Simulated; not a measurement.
A plane-wave DFT run (scalar-relativistic PAW potentials unless the input names others): input and command.

```yaml
crystal:
  lattice:
    - [20.5896912139, 0.0, 0.0]
    - [0.0, 3.4316152023, 0.0]
    - [0.0, 0.0, 18.8632304046]
  atoms:
    - { symbol: Li, position: [0.0, 0.0, 0.0795197836] }
    - { symbol: Li, position: [0.0833333333, 0.5, 0.1704802164] }
    - { symbol: Li, position: [0.1666666667, 0.0, 0.0795197836] }
    - { symbol: Li, position: [0.25, 0.5, 0.1704802164] }
    - { symbol: Li, position: [0.3333333333, 0.0, 0.0795197836] }
    - { symbol: Li, position: [0.4166666667, 0.5, 0.1704802164] }
    - { symbol: Li, position: [0.5, 0.0, 0.0795197836] }
    - { symbol: Li, position: [0.5833333333, 0.5, 0.1704802164] }
    - { symbol: Li, position: [0.6666666667, 0.0, 0.0795197836] }
    - { symbol: Li, position: [0.75, 0.5, 0.1704802164] }
    - { symbol: Li, position: [0.8333333333, 0.0, 0.0795197836] }
    - { symbol: Li, position: [0.9166666667, 0.5, 0.1704802164] }
    - { symbol: Li, position: [-0.0034382734, 0.0, 0.2646257759] }
    - { symbol: Li, position: [0.087340106, 0.5, 0.3449068116] }
    - { symbol: Li, position: [0.1666666667, 0.0, 0.2535625301] }
    - { symbol: Li, position: [0.2459932273, 0.5, 0.3449068116] }
    - { symbol: Li, position: [0.3367716067, 0.0, 0.2646257759] }
    - { symbol: Li, position: [0.4233371902, 0.5, 0.3544531973] }
    - { symbol: Li, position: [0.502582051, 0.0, 0.257541232] }
    - { symbol: Li, position: [0.5844560571, 0.5, 0.3558142906] }
    - { symbol: Li, position: [0.6666666667, 0.0, 0.2591667959] }
    - { symbol: Li, position: [0.7488772763, 0.5, 0.3558142906] }
    - { symbol: Li, position: [0.8307512823, 0.0, 0.257541232] }
    - { symbol: Li, position: [0.9099961431, 0.5, 0.3544531973] }
    - { symbol: Li, position: [0.011309188, 0.0, 0.4385798858] }
    - { symbol: Li, position: [0.1666666667, 0.0, 0.4438063698] }
    - { symbol: Li, position: [0.3220241453, 0.0, 0.4385798858] }
basis:
  ecutwfc: 420
kpoints:
  mp_grid: { grid: [2, 10, 1] }
hamiltonian:
  xc: pbe
scf:
  occupations: { method: gaussian, width: 0.1 }
  max_iter: 5
output:
  forces: true
  eigenvalues: true
efield:
  axis: 3
  dipole_correction: true
  ramp_width: 0.04
```

```bash
dft run input.yaml --threads 4 --pin off --max-ram 9216MiB --backend cpu --events-out ev --progress --plain --runs-dir out
```

Abridged log:
```
Basis set: ecut = 420 eV, 26081 PW (Γ), exchange–correlation on 288×48×256 points (8 copies of the dense FFT grid, shifted against one another)
Bands: 68, of which v1, the nominal top of the filled ones, is band 41 counted from 1 (40 counted from 0)
Symmetry: 4 space group operations
k-points: 12 of 20
SCF iter   1: F=—  HF=-5522.310969 eV  |F-HF|=—  |Δ(HF+E_count)|=         —  Δρ=7.37e-4  dr2=1.11e-1  ethr=1.77e-3  p=0.024 e·Å  D=3.23e-3 V/Å  ΔV_dip=-0.06 eV  dr2_dipole=5.86e-3  V_vac-E_F(+/−)=2.83/2.89 eV  ⟨swp⟩=13.5  Hψ=5352  notcnv=0  defer=19
efield: sawtooth ramp at fractional position 0.7417 (placed from the atoms, in the widest stretch of the axis that holds none; the zero of the levels goes with the place), width 0.0400; the density the first Hamiltonian is built on has a dipole p = 0.024 e·Å; the dipole correction subtracts the counter field D = 3.23e-3 V/Å, which shifts the + side's vacuum level by -0.06 eV against the − side's; the planar-averaged density in the ramp window peaks in size at 9.7e-5 e/Å³
SCF iter   2: F=—  HF=-5522.302972 eV  |F-HF|=—  |Δ(HF+E_count)|=   8.00e-3  Δρ=2.69e-4  dr2=4.24e-3  ethr=1.37e-4  p=0.011 e·Å  D=1.56e-3 V/Å  ΔV_dip=-0.03 eV  dr2_dipole=8.95e-5  V_vac-E_F(+/−)=2.95/2.98 eV  ⟨swp⟩=1.2  Hψ=953  notcnv=0  defer=65
SCF iter   3: F=—  HF=-5522.304336 eV  |F-HF|=—  |Δ(HF+E_count)|=   1.36e-3  Δρ=7.85e-5  dr2=4.54e-4  ethr=5.23e-6  p=0.015 e·Å  D=2.00e-3 V/Å  ΔV_dip=-0.04 eV  dr2_dipole=8.76e-8  V_vac-E_F(+/−)=2.95/2.99 eV  ⟨swp⟩=15.6  Hψ=4725  notcnv=0
SCF iter   4: F=—  HF=-5522.304467 eV  |F-HF|=—  |Δ(HF+E_count)|=   1.31e-4  Δρ=1.97e-5  dr2=2.64e-5  ethr=5.60e-7  p=0.016 e·Å  D=2.18e-3 V/Å  ΔV_dip=-0.04 eV  dr2_dipole=1.44e-9  V_vac-E_F(+/−)=2.96/3.00 eV  ⟨swp⟩=7.2  Hψ=2949  notcnv=0
SCF iter   5: F=—  HF=-5522.304322 eV  |F-HF|=—  |Δ(HF+E_count)|=   1.45e-4  Δρ=5.32e-6  dr2=1.99e-6  ethr=3.26e-8  p=0.017 e·Å  D=2.27e-3 V/Å  ΔV_dip=-0.04 eV  dr2_dipole=1.43e-8  V_vac-E_F(+/−)=2.95/3.00 eV  ⟨swp⟩=5.5  Hψ=2563  notcnv=0
WARN: efield: at this solve's end the planar-averaged density reaches 2.92e-5 e/Å³ inside the ramp window [0.6886, 0.8347] (bound 1e-5 e/Å³); the window's nearer edge stands 4.62 Å from this solve's nearest atom along the axis. Its work functions, free energy, forces, stress, dipole, levels and responses can be off, and this figure does not tell by how much. A short vacuum, a low `basis.ecutwfc` or `basis.ecutrho_ratio` and negative occupations (`scf.occupations.method`) can put density there. See the manual's quickstart, § The vacuum guard
```

What is wrong with this input?

The fault is too few SCF iterations (scf.max_iter: not typed → 5, the first being the value of the sound run). Setting it back cures it. The log, from which this was withheld above, says: «Error: did not converge after 5 iterations: dr2 = 1.99e-6 (threshold 1.00e-7), under the density mixer `msr1`, which `scf.mixing.algorithm: auto` chose by the deck's other keys (type `scf.mixing.algorithm: msr1` to keep it); raise `scf.max_iter`, which need not help a stalled SCF, or adjust the mixing (`scf.mixing`) or, under a smearing, its width (`scf.occupations.width` …» The run stopped without converging. A reference run on usual settings, whose relaxation ended at this geometry, converged, and the end of its own relaxation has largest force 0.115 eV/Å (on an atom or along a direction that it held fixed), no gap on the mesh.

It took 13 s on 4 threads of Intel(R) Xeon(R) 6975P-C (Granite Rapids), on a shared host, peak memory 2.1 GiB.